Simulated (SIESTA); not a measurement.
Runs of SIESTA 5.4.2 on Ti4Mo3. The cell holds a slab with vacuum, 7 atoms: a = 2.848 Å, b = 2.848 Å, c = 27.752 Å, α = 90.00°, β = 90.00°, γ = 111.95°. 

```csv
level,potentials or basis,gap on the mesh (eV),largest force (eV/Å)
revPBE,"PseudoDojo 0.4 standard (PBE files), DZP (energy shift 0.003 Ry; two zetas on semicore shells)",none,0.66
AM05,"PseudoDojo 0.4 standard (PBEsol files), DZP (energy shift 0.003 Ry; two zetas on semicore shells)",none,0.77
LDA,"PseudoDojo 0.4 standard (LDA files), DZP (energy shift 0.003 Ry; two zetas on semicore shells)",none,1.03
PBEsol,"PseudoDojo 0.4 standard (PBEsol files), DZP (energy shift 0.003 Ry; two zetas on semicore shells)",none,0.77
PW91,"PseudoDojo 0.4 standard (PBE files), DZP (energy shift 0.003 Ry; two zetas on semicore shells)",none,0.68
WC,"PseudoDojo 0.4 standard (PBEsol files), DZP (energy shift 0.003 Ry; two zetas on semicore shells)",none,(a)
```

Alike in all rows: task band structure; no spin polarisation; cell as given; k mesh 7 × 7 × 1; smearing fermi-dirac 0.05 eV; grid cutoff 800 Ry; energy shift 0.003 Ry.

Question: Fill in the values left out.

Answer: (a) 0.75.

Caveats: the basis of atomic orbitals isn't converged, which shifts pressures, moduli and gaps; the potentials were made for another functional, which shifts forces and pressure (some runs).

A k mesh can miss the band edges, and the runs leave out spin-orbit coupling on Mo.

A gap of «none» marks a metal or a gap under the smearing width.

Runs at the PBE level aren't shown here.

Wall-clock times with 7 atoms in the input: PBEsol band structure, 6.7 min; WC band structure, 7 min; AM05 band structure, 7.2 min; revPBE band structure, 7.4 min; LDA band structure, 7.6 min; PW91 band structure, 7.6 min. They ran on one thread of Arm Neoverse V1. Launch command of the longest: `siesta < Ti4Mo3.fdf > Ti4Mo3.out 2>&1`. This isn't a like-for-like benchmark. The hosts were shared with other jobs.
